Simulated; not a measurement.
# TiSi: enthalpy against pressure

TiSi, Cmmm, a = 3.626 Å, b = 4.168 Å, c = 3.808 Å. The structure is a COD entry; whether it is the stable form wasn't checked. The program: r2SCAN, PAW, 500 eV, Γ-centred 10×6×10 mesh on 8 atoms, Gaussian smearing 0.10 eV; no spin polarisation. Cell and atoms are relaxed at each pressure, and no other structure is tried, so the rows at high pressure may lie past a change of phase. y is the enthalpy over the state at zero pressure; there V0 = 14.388 Å³/atom. The pressures are the targets, met within 0.02 GPa.

| P (GPa) | y (eV/atom) |
| --- | --- |
| -2.0 | ? |
| 0.0 | 0.0000 |
| 2.0 | 0.1782 |
| 5.0 | 0.4407 |
| 10.0 | 0.8673 |
| 20.0 | 1.6861 |

Q: Fit y = c1 P + c2 P² + c3 P³ to the other rows, say what c1 and c2 mean, and predict the missing value.

A: Least squares on the rows shown. y = 0.089710 P − 0.00032599 P² + 2.7876×10⁻⁶ P³. Since dH/dP = V, c1 is V0: 0.089710 eV/GPa × 160.2 = 14.372 Å³ against 14.388; c2 = −V0/(2B0) gives B0 = 138 GPa, where a Birch–Murnaghan fit to the volumes of the same runs (not shown) gives 126 GPa: a cubic over this range folds the higher terms into c2. At P = -2.0 the fit asked for gives -0.1807 eV/atom. The run gave -0.1812 eV/atom, so the fit is 0.0005 eV/atom too high, a small miss on the scale of the series.

Cost: 5 of the runs behind this (inputs of 8 atoms) needed 2.3 to 3.7 min of wall time each (median 2.6 min), on 2 threads of virtual AMD Turin (Zen 5). Launch command: `dft run input.yaml --threads 2 --pin off --max-ram 5120MiB --backend cpu --events-out ev --progress --plain --runs-dir out`. The hosts were shared, so the times are rough. The program was a development build.
